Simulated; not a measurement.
# ZnS: O on an S site

All numbers are calculated (PBE, no spin polarisation, no spin-orbit coupling; PAW set soft_2, 420 eV, k-mesh 2×2×2 shifted by half a step), not measured.

The relaxed host crystal (Kohn–Sham gap 2.02 eV):

```xyz
2
Lattice="0.0000 2.7212 2.7212 2.7212 0.0000 2.7212 2.7212 2.7212 0.0000" Properties=species:S:1:pos:R:3 pbc="T T T"
Zn    0.0000    0.0000    0.0000
S     1.3606    1.3606    1.3606
```

Supercell of 32 atoms, rows of the matrix [[1,1,1],[1,-3,1],[1,1,-3]] times the cell vectors; O on an S site at (0.250, 0.250, 0.250) in fractions of the cell above. Atoms are relaxed at the host's cell.

Task: How does the lattice relax around the defect, and where do the electrons go?

Result: Distances from the O atom (Å), by shell of the perfect crystal:

| shell | perfect crystal | relaxed, charge 0 |
| --- | --- | --- |
| 4 Zn | 2.36 | 2.10 |

```
charge  gap of the cell on the mesh (eV)           carriers
     0                              2.86  none in the bands
```

On this mesh the host's own supercell has a gap of 3.59 eV.

Formation energy of the neutral defect: -0.53 eV, taking atoms from and to the elements' standard states (no corrections for gases), so it belongs to those chemical potentials alone.

The negative sign shows that O binds the host's other elements more strongly than S does.

Caveats: semilocal functionals make gaps too small, which shifts levels too; small supercell, so energies and levels can be off by tenths of an eV; the atoms kept the symmetry of the start, so a distorted state could lie lower.

Time and hardware: 4 of the runs behind this (inputs of 2 to 32 atoms) took 0.64 to 30 s of wall time each, on 8 threads of Arm Neoverse V2. Of these: PBE cell relaxation (2 atoms), 1.3 s; PBE single point (32 atoms), 3.9 s; PBE relaxation (32 atoms), 30 s. The times give a sense of scale, and aren't a controlled comparison. The machines were shared, so the times are rough. The program was a development build.
